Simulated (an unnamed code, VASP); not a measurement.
## Zn35CuO36 (Cu on a Zn site in ZnO) in two plane-wave programs

Wanted: the spread between two codes on one cell, functional and k mesh. Of the first pair: The structure shown is the start of the unnamed-code relaxation below; VASP solves that cell, so the two are compared at the walk's first step.

Program: the unnamed code. Level of theory: plane waves, with VASP 6.6.1 beside it; PBE, DFT+U. Results are calculated unless marked as measured.

## (1) Starting point

The cell holds 72 atoms: 35 Zn, 36 O and 1 Cu. Cell: a = 9.839 Å, b = 9.839 Å, c = 10.587 Å, α = 90.0°, β = 90.0°, γ = 120.0°. It derives from ZnO (ZnO (P6_3mc)). Nearest the centre at fractional (0.556, 0.444, 0.500): Cu72 at 0.05 Å, O49 at 1.95 Å, O54 at 2.00 Å, O65 at 2.00 Å, O53 at 2.04 Å, Zn28 at 3.23 Å, Zn30 at 3.23 Å, Zn8 at 3.26 Å. The cell carries charge −1.

## (2) the unnamed code: relaxation, PBE, DFT+U

The unnamed code runs on its default PAW (the set named soft_2) files.

The two programs are compared at the cell with which this relaxation starts, whose forces are those of its first step.

Input file input.yaml:

```yaml
relax:
  f_tol: 0.02
  max_steps: 80
  random_displacement: { amplitude: 0.05, seed: 300 }
crystal:
  lattice:
    - [9.83855992, 0.0, 0.0]
    - [-4.91927996, 8.52044283, 0.0]
    - [0.0, 0.0, 10.58650209]
  atoms:
    - { symbol: Zn, position: [0.111111111, 0.222222222, 0.249983552] }
    - { symbol: Zn, position: [0.222222222, 0.111111111, -1.6448e-05] }
    - { symbol: O, position: [0.222222222, 0.111111111, 0.189521448] }
    - { symbol: O, position: [0.111111111, 0.222222222, 0.439521448] }
    - { symbol: Zn, position: [0.111111111, 0.222222222, 0.749983552] }
    - { symbol: Zn, position: [0.222222222, 0.111111111, 0.499983552] }
    - { symbol: O, position: [0.222222222, 0.111111111, 0.689521448] }
    - { symbol: O, position: [0.111111111, 0.222222222, 0.939521448] }
    - { symbol: Zn, position: [0.111111111, 0.555555556, 0.249983552] }
    - { symbol: Zn, position: [0.222222222, 0.444444444, -1.6448e-05] }
    - { symbol: O, position: [0.222222222, 0.444444444, 0.189521448] }
    - { symbol: O, position: [0.111111111, 0.555555556, 0.439521448] }
    - { symbol: Zn, position: [0.111111111, 0.555555556, 0.749983552] }
    - { symbol: Zn, position: [0.222222222, 0.444444444, 0.499983552] }
    - { symbol: O, position: [0.222222222, 0.444444444, 0.689521448] }
    - { symbol: O, position: [0.111111111, 0.555555556, 0.939521448] }
    - { symbol: Zn, position: [0.111111111, 0.888888889, 0.249983552] }
    - { symbol: Zn, position: [0.222222222, 0.777777778, -1.6448e-05] }
    - { symbol: O, position: [0.222222222, 0.777777778, 0.189521448] }
    - { symbol: O, position: [0.111111111, 0.888888889, 0.439521448] }
    - { symbol: Zn, position: [0.111111111, 0.888888889, 0.749983552] }
    - { symbol: Zn, position: [0.222222222, 0.777777778, 0.499983552] }
    - { symbol: O, position: [0.222222222, 0.777777778, 0.689521448] }
    - { symbol: O, position: [0.111111111, 0.888888889, 0.939521448] }
    - { symbol: Zn, position: [0.444444444, 0.222222222, 0.249983552] }
    - { symbol: Zn, position: [0.555555556, 0.111111111, -1.6448e-05] }
    - { symbol: O, position: [0.555555556, 0.111111111, 0.189521448] }
    - { symbol: O, position: [0.444444444, 0.222222222, 0.439521448] }
    - { symbol: Zn, position: [0.444444444, 0.222222222, 0.749983552] }
    - { symbol: Zn, position: [0.555555556, 0.111111111, 0.499983552] }
    - { symbol: O, position: [0.555555556, 0.111111111, 0.689521448] }
    - { symbol: O, position: [0.444444444, 0.222222222, 0.939521448] }
    - { symbol: Zn, position: [0.444444444, 0.555555556, 0.249983552] }
    - { symbol: Zn, position: [0.555555556, 0.444444444, -1.6448e-05] }
    - { symbol: O, position: [0.555555556, 0.444444444, 0.189521448] }
    - { symbol: O, position: [0.444444444, 0.555555556, 0.439521448] }
    - { symbol: Zn, position: [0.444444444, 0.555555556, 0.749983552] }
    - { symbol: Cu, position: [0.555555556, 0.444444444, 0.499983552] }
    - { symbol: O, position: [0.555555556, 0.444444444, 0.689521448] }
    - { symbol: O, position: [0.444444444, 0.555555556, 0.939521448] }
    - { symbol: Zn, position: [0.444444444, 0.888888889, 0.249983552] }
    - { symbol: Zn, position: [0.555555556, 0.777777778, -1.6448e-05] }
    - { symbol: O, position: [0.555555556, 0.777777778, 0.189521448] }
    - { symbol: O, position: [0.444444444, 0.888888889, 0.439521448] }
    - { symbol: Zn, position: [0.444444444, 0.888888889, 0.749983552] }
    - { symbol: Zn, position: [0.555555556, 0.777777778, 0.499983552] }
    - { symbol: O, position: [0.555555556, 0.777777778, 0.689521448] }
    - { symbol: O, position: [0.444444444, 0.888888889, 0.939521448] }
    - { symbol: Zn, position: [0.777777778, 0.222222222, 0.249983552] }
    - { symbol: Zn, position: [0.888888889, 0.111111111, -1.6448e-05] }
    - { symbol: O, position: [0.888888889, 0.111111111, 0.189521448] }
    - { symbol: O, position: [0.777777778, 0.222222222, 0.439521448] }
    - { symbol: Zn, position: [0.777777778, 0.222222222, 0.749983552] }
    - { symbol: Zn, position: [0.888888889, 0.111111111, 0.499983552] }
    - { symbol: O, position: [0.888888889, 0.111111111, 0.689521448] }
    - { symbol: O, position: [0.777777778, 0.222222222, 0.939521448] }
    - { symbol: Zn, position: [0.777777778, 0.555555556, 0.249983552] }
    - { symbol: Zn, position: [0.888888889, 0.444444444, -1.6448e-05] }
    - { symbol: O, position: [0.888888889, 0.444444444, 0.189521448] }
    - { symbol: O, position: [0.777777778, 0.555555556, 0.439521448] }
    - { symbol: Zn, position: [0.777777778, 0.555555556, 0.749983552] }
    - { symbol: Zn, position: [0.888888889, 0.444444444, 0.499983552] }
    - { symbol: O, position: [0.888888889, 0.444444444, 0.689521448] }
    - { symbol: O, position: [0.777777778, 0.555555556, 0.939521448] }
    - { symbol: Zn, position: [0.777777778, 0.888888889, 0.249983552] }
    - { symbol: Zn, position: [0.888888889, 0.777777778, -1.6448e-05] }
    - { symbol: O, position: [0.888888889, 0.777777778, 0.189521448] }
    - { symbol: O, position: [0.777777778, 0.888888889, 0.439521448] }
    - { symbol: Zn, position: [0.777777778, 0.888888889, 0.749983552] }
    - { symbol: Zn, position: [0.888888889, 0.777777778, 0.499983552] }
    - { symbol: O, position: [0.888888889, 0.777777778, 0.689521448] }
    - { symbol: O, position: [0.777777778, 0.888888889, 0.939521448] }
  host:
    repeats: [3, 3, 2]
    atoms:
      - { symbol: Zn, position: [0.333333333, 0.666666667, 0.499967103] }
      - { symbol: Zn, position: [0.666666667, 0.333333333, -3.2897e-05] }
      - { symbol: O, position: [0.666666667, 0.333333333, 0.379042897] }
      - { symbol: O, position: [0.333333333, 0.666666667, 0.879042897] }
total_charge: -1
basis:
  ecutwfc: 420
  xc_grid: 2
hamiltonian:
  xc: pbe
  hubbard: { sites: [{ species: Cu, l: d, u_eff: 5.0 }] }
kpoints:
  mp_grid: { grid: [1, 1, 1], shift: [0.25, 0.25, 0.25] }
scf:
  occupations: { method: fermi_dirac, width: 0.01 }
  max_iter: 120
output:
  forces: true
  charged_corrections:
    epsilon: [5.21, 5.21, 5.27]
    static_epsilon: [10.56, 10.56, 11.59]
    defect_position: [0.555556, 0.444444, 0.499984]
checkpoint:
  write: "../relax1.run"
  compress: false
  write_wavefunctions: true
  write_every: 100000
```

On the command line:

```console
$ dft run input.yaml --threads 4 --pin off --max-ram 14131MiB --backend cpu --events-out ev --progress --plain --runs-dir out
```

Numbers of over 12 decimals in the logs are rounded to 6 here.

What it wrote:

```text
Zn: projections on atomic orbitals take those of the free atom [Ar] 3d10 4s2, of charge +0.00 (hamiltonian.pseudopotentials.projection_atoms); the dataset's partial waves leave at most 6.8e-7 of an orbital's norm unspanned inside its sphere
O: projections on atomic orbitals take those of the free atom [He] 2s2 2p4, of charge +0.00 (hamiltonian.pseudopotentials.projection_atoms); the dataset's partial waves leave at most 1.9e-8 of an orbital's norm unspanned inside its sphere
Cu: projections on atomic orbitals take those of the free atom [Ne] 3s2 3p6 3d10 4s1, of charge +0.00 (hamiltonian.pseudopotentials.projection_atoms); the dataset's partial waves leave at most 2.0e-6 of an orbital's norm unspanned inside its sphere
Engine: dft, aarch64-unknown-linux-gnu
Pseudopotentials: kind: paw
Pseudopotential: Zn, paw, valence charge 12, recommended cutoff 420 eV (normal), Zn.paw
Pseudopotential: O, paw, valence charge 6, recommended cutoff 420 eV (normal), O.paw
Pseudopotential: Cu, paw, valence charge 19, recommended cutoff 420 eV (normal), Cu.paw
Functional definition: PBE
  parameter kappa = 0.804
  parameter beta = 0.066725
  exchange = pbe_x(kappa = kappa, mu = beta*pi^2/3)
  correlation = pbe_c(beta = beta)
Crystal: 72 atoms, lattice volume = 887.455 Å³
Basis set: ecut = 420 eV, 17351 PW (Γ), exchange–correlation on 144×144×144 points (8 copies of the dense FFT grid, shifted against one another)
Bands: 400, of which v1, the nominal top of the filled ones, is band 328 counted from 1 (327 counted from 0)
Symmetry: 1 space group operations
k-points: 1
Non-local potential: Zn, projectors of the file, l = 0: 2, l = 1: 2, l = 2: 3, l = 3: 1
Non-local potential: O, projectors of the file, l = 0: 2, l = 1: 2, l = 2: 1
Non-local potential: Cu, projectors of the file, l = 0: 3, l = 1: 2, l = 2: 3, l = 3: 1
PAW form: soft (Blöchl's): semilocal exchange-correlation on the pseudo side does not see the compensation charge
PAW one-centre angular grid: Zn, 590 points (default); XC on 64 Gauss nodes
PAW one-centre angular grid: O, 110 points (default); XC on 64 Gauss nodes
PAW one-centre angular grid: Cu, 590 points (default); XC on 64 Gauss nodes
Initial density: superposition of atomic densities (chi_scale 0.1, normalization cell, long waves of neutral atoms scaled as one to the charged cell's electrons under a Hubbard term (reshape's long-wave potential 0.06 eV rms, cloud 1.98 Å wide))
Initial wavefunctions: pseudopotential atomic-orbital guess
Functional: x = pbe(κ = 0.804, μ = 0.219515), c = pbe(β = 0.066725)
SCF iter   1: F=—  HF=-143235.718244 eV  |F-HF|=—  |Δ(HF+E_count)|=         —  Δρ=9.50e-2  dr2=4.45e1  ethr=3.10e-3  ⟨swp⟩=6.0  Hψ=1436  notcnv=0
preconditioner: auto → Resta (q_TF=auto, 2.594 Å⁻¹)  ε∞=6.5  [insulator: Δε(μ)=2.533 eV  Ē_g=13.533 eV  σ=0.010 eV  W_gap=1.00  n_scr=242 (ndim 8)  ℏωp=31.7 eV  f_vac=0.002  D(μ)=0.00/eV (n_scr^D=0)  ε∞_Penn≈6.5]
SCF iter   2: F=—  HF=-143223.868401 eV  |F-HF|=—  |Δ(HF+E_count)|=    1.18e1  Δρ=2.53e-2  dr2=4.53e0  ethr=3.10e-3  ⟨swp⟩=2.0  Hψ=794  notcnv=0  defer=66
SCF iter   3: F=—  HF=-143221.588755 eV  |F-HF|=—  |Δ(HF+E_count)|=    2.28e0  Δρ=2.15e-2  dr2=3.27e0  ethr=6.91e-4  ⟨swp⟩=2.0  Hψ=794  notcnv=0  defer=66
SCF iter   4: F=—  HF=-143221.187110 eV  |F-HF|=—  |Δ(HF+E_count)|=   4.02e-1  Δρ=2.66e-2  dr2=5.11e0  ethr=4.99e-4  ⟨swp⟩=3.0  Hψ=795  notcnv=0  defer=66
SCF iter   5: F=—  HF=-143220.920934 eV  |F-HF|=—  |Δ(HF+E_count)|=   2.66e-1  Δρ=5.15e-3  dr2=2.31e-1  ethr=4.99e-4  ⟨swp⟩=2.0  Hψ=794  notcnv=0  defer=66
SCF iter   6: F=—  HF=-143221.055889 eV  |F-HF|=—  |Δ(HF+E_count)|=   1.35e-1  Δρ=3.58e-3  dr2=9.67e-2  ethr=3.53e-5  ⟨swp⟩=3.0  Hψ=794  notcnv=0  defer=66
SCF iter   7: F=—  HF=-143221.062483 eV  |F-HF|=—  |Δ(HF+E_count)|=   6.59e-3  Δρ=1.52e-3  dr2=2.54e-2  ethr=1.47e-5  ⟨swp⟩=2.0  Hψ=668  notcnv=0  defer=66
SCF iter   8: F=—  HF=-143221.063874 eV  |F-HF|=—  |Δ(HF+E_count)|=   1.39e-3  Δρ=7.64e-4  dr2=5.86e-3  ethr=3.87e-6  ⟨swp⟩=2.0  Hψ=631  notcnv=0  defer=66
SCF iter   9: F=—  HF=-143221.065315 eV  |F-HF|=—  |Δ(HF+E_count)|=   1.44e-3  Δρ=2.45e-4  dr2=5.20e-4  ethr=8.94e-7  ⟨swp⟩=3.0  Hψ=794  notcnv=0  defer=66
SCF iter  10: F=—  HF=-143221.065379 eV  |F-HF|=—  |Δ(HF+E_count)|=   6.39e-5  Δρ=1.36e-4  dr2=1.79e-4  ethr=7.92e-8  ⟨swp⟩=2.0  Hψ=626  notcnv=0  defer=66
SCF iter  11: F=—  HF=-143221.065363 eV  |F-HF|=—  |Δ(HF+E_count)|=   1.57e-5  Δρ=4.72e-5  dr2=3.10e-5  ethr=2.73e-8  ⟨swp⟩=2.0  Hψ=626  notcnv=0  defer=66
SCF iter  12: F=-143221.065362 eV  HF=-143221.065366 eV  |F-HF|=4.11e-6  |Δ(HF+E_count)|=   2.59e-6  Δρ=2.13e-5  dr2=5.28e-6  ethr=1.52e-9  ⟨swp⟩=4.0  Hψ=1388  notcnv=0
SCF 1 converged in 12 iterations: F = -143221.065362 eV  dr2 = 5.28e-6
  greatest PAW one-centre occupation: 1.000 electrons in one spin orbital (limit 2), on the Cu atom at site 37 (counted from 0), in its partial waves of l = 0
[...]
Occupation matrices written to <dir>
--- Relaxed structure (5 steps of the walk, 5 accepted, 0 SCFs on fresh bases) ---
  F+E_penalty+E_count = -143222.39278693 eV   max|allowed force component| = 1.496e-2 eV/Å
  atoms:
    - { symbol: Zn, position: [0.111975, 0.223323, 0.250172] }
    - { symbol: Zn, position: [0.222599, 0.111191, -0.000342434] }
    - { symbol: O, position: [0.221436, 0.111503, 0.188361] }
    - { symbol: O, position: [0.110848, 0.222390, 0.439550] }
    - { symbol: Zn, position: [0.111608, 0.223197, 0.749263] }
    - { symbol: Zn, position: [0.225185, 0.113584, 0.499325] }
    - { symbol: O, position: [0.221613, 0.111238, 0.689763] }
    - { symbol: O, position: [0.111081, 0.222480, 0.939111] }
    - { symbol: Zn, position: [0.111101, 0.555884, 0.251392] }
    - { symbol: Zn, position: [0.222343, 0.444791, -0.000119779] }
    - { symbol: O, position: [0.221762, 0.444708, 0.188644] }
    - { symbol: O, position: [0.111412, 0.555247, 0.440084] }
    - { symbol: Zn, position: [0.111474, 0.556788, 0.748942] }
    - { symbol: Zn, position: [0.225817, 0.445517, 0.499252] }
    - { symbol: O, position: [0.221559, 0.445012, 0.689710] }
    - { symbol: O, position: [0.111748, 0.556562, 0.938887] }
    - { symbol: Zn, position: [0.110947, 0.889964, 0.251533] }
    - { symbol: Zn, position: [0.222708, 0.778317, 0.000556585] }
    - { symbol: O, position: [0.222537, 0.778621, 0.189918] }
    - { symbol: O, position: [0.111313, 0.889691, 0.440082] }
    - { symbol: Zn, position: [0.111311, 0.889418, 0.748809] }
    - { symbol: Zn, position: [0.222692, 0.778058, 0.497848] }
    - { symbol: O, position: [0.222468, 0.778594, 0.688773] }
    - { symbol: O, position: [0.111662, 0.889137, 0.938725] }
    - { symbol: Zn, position: [0.445440, 0.225003, 0.250123] }
    - { symbol: Zn, position: [0.556001, 0.111399, -0.000164759] }
    - { symbol: O, position: [0.556528, 0.111565, 0.188444] }
    - { symbol: O, position: [0.438411, 0.209679, 0.434407] }
    - { symbol: Zn, position: [0.444821, 0.223637, 0.748365] }
    - { symbol: Zn, position: [0.555661, 0.113393, 0.499434] }
    - { symbol: O, position: [0.555852, 0.111383, 0.689831] }
    - { symbol: O, position: [0.443798, 0.220618, 0.940027] }
    - { symbol: Zn, position: [0.445700, 0.555746, 0.250678] }
    - { symbol: Zn, position: [0.555946, 0.444942, -0.00441078] }
    - { symbol: O, position: [0.555871, 0.445340, 0.185129] }
    - { symbol: O, position: [0.439512, 0.561868, 0.435071] }
    - { symbol: Zn, position: [0.444716, 0.556230, 0.748531] }
    - { symbol: Cu, position: [0.556519, 0.442711, 0.502465] }
    - { symbol: O, position: [0.555239, 0.445247, 0.703731] }
    - { symbol: O, position: [0.443642, 0.557174, 0.940107] }
    - { symbol: Zn, position: [0.445146, 0.890207, 0.251589] }
    - { symbol: Zn, position: [0.555861, 0.778280, -2.4539768911388797e-5] }
    - { symbol: O, position: [0.556498, 0.779717, 0.188612] }
    - { symbol: O, position: [0.445614, 0.889635, 0.440162] }
    - { symbol: Zn, position: [0.444394, 0.889710, 0.749173] }
    - { symbol: Zn, position: [0.555592, 0.775624, 0.499277] }
    - { symbol: O, position: [0.555833, 0.779363, 0.689722] }
    - { symbol: O, position: [0.444330, 0.889251, 0.938953] }
    - { symbol: Zn, position: [0.777718, 0.223408, 0.250305] }
[...]
- { symbol: Zn, position: [0.776115, 0.555635, 0.250367] }
    - { symbol: Zn, position: [0.889450, 0.445138, -0.000280182] }
    - { symbol: O, position: [0.889563, 0.444754, 0.188532] }
    - { symbol: O, position: [0.790590, 0.562338, 0.434682] }
    - { symbol: Zn, position: [0.776964, 0.555818, 0.747846] }
    - { symbol: Zn, position: [0.887648, 0.445530, 0.499161] }
    - { symbol: O, position: [0.889616, 0.445105, 0.689734] }
    - { symbol: O, position: [0.780068, 0.556997, 0.939747] }
    - { symbol: Zn, position: [0.777772, 0.889366, 0.250237] }
    - { symbol: Zn, position: [0.889431, 0.778156, -0.000507413] }
    - { symbol: O, position: [0.889498, 0.779680, 0.188329] }
    - { symbol: O, position: [0.778745, 0.890539, 0.439643] }
    - { symbol: Zn, position: [0.777664, 0.889225, 0.749090] }
    - { symbol: Zn, position: [0.887372, 0.776022, 0.499012] }
    - { symbol: O, position: [0.889475, 0.779165, 0.689687] }
    - { symbol: O, position: [0.778292, 0.889896, 0.938997] }
```

Wall time 1.7 min (4 threads of Arm Neoverse V2, shared host); peak memory 2.3 GiB.

In the SCF lines HF is the Harris–Foulkes energy and dr2 the Hartree energy of the density residual, in eV; the loop may stop once dr2 is under the threshold and the program's other checks hold. Hψ counts applications of the Hamiltonian.

(Part 1 of 3 ends here.)

[Lines on the potential files, build, host, timing and source positions are cut from VASP's logs without a mark.]

[Logs are printed without paths, hosts, clocks, repeated set-up lines and the standing remarks that a program may print on its own settings, such as how far it seeks lower states.]

[Hosts, paths, dates, database ids (printed as entryN), source tags and the programs' standing remarks are cut or masked in the printed files.]

[VASP runs that did not converge can be left out without a line of their own.]
